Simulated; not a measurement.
# 179Hf nuclear quadrupole resonance in HfP2O7

Cell: a computed structure from the Materials Project (it need not be an observed phase), atoms as given.

Space group Pa-3 (No. 205); a = 8.3882 Å.

| site | Wyckoff | site symmetry | x | y | z |
| --- | --- | --- | --- | --- | --- |
| Hf | 4a | .-3. | 0.0000 | 0.0000 | 0.0000 |
| P | 8c | .3. | 0.1079 | 0.8921 | 0.3921 |
| O13 | 4b | .-3. | 0.0000 | 0.0000 | 0.5000 |
| O15 | 24d | 1 | 0.0572 | 0.7224 | 0.4207 |

One atom of each set is listed.

Method: Kohn–Sham DFT, PBE, plane waves and PAW, scalar-relativistic, 420 eV cutoff, Γ-centred 3×3×3 k-points, Fermi–Dirac smearing 0.02 eV.

179Hf: I = 9/2, Q = 3793 mb (year-2017 value). Static lattice, zero field.

Q: The simulated lines lie at 3.47, 6.94, 10.4, 13.9 MHz. What are |C_Q|, η and |V_zz| at Hf?

A: For I = 9/2 and η = 0 the lines are |C_Q|/24 times 1, 2, 3 and 4; η shifts the lowest up most. Here |C_Q| = 83.3 MHz, η = 0.00 and |V_zz| = 0.91 × 10²¹ V/m². The calculation gives V_zz positive; the lines don't show the sign. The site has 6 O at 2.04 Å.

An axis of threefold or higher order runs through Hf, so V_zz lies along it and η is zero.

At this cell the PBE pressure is 7 GPa, so with PBE the cell would grow if it were relaxed. The entry's cell may itself be off. The largest force is 0.5 eV/Å, so the atoms aren't at the calculated equilibrium and relaxing them would move these values. Without spin–orbit coupling the gradients at and beside Hf can be off by some per cent, at some sites by more.

The run behind this (40 atoms in its input) needed 65 s (wall time) on one thread of Arm Neoverse V1. Command: `dft run input.yaml --threads 1 --pin off --max-ram 2560MiB --backend cpu --events-out ev --progress --plain --runs-dir out`. The host was shared, and the program was a development build.
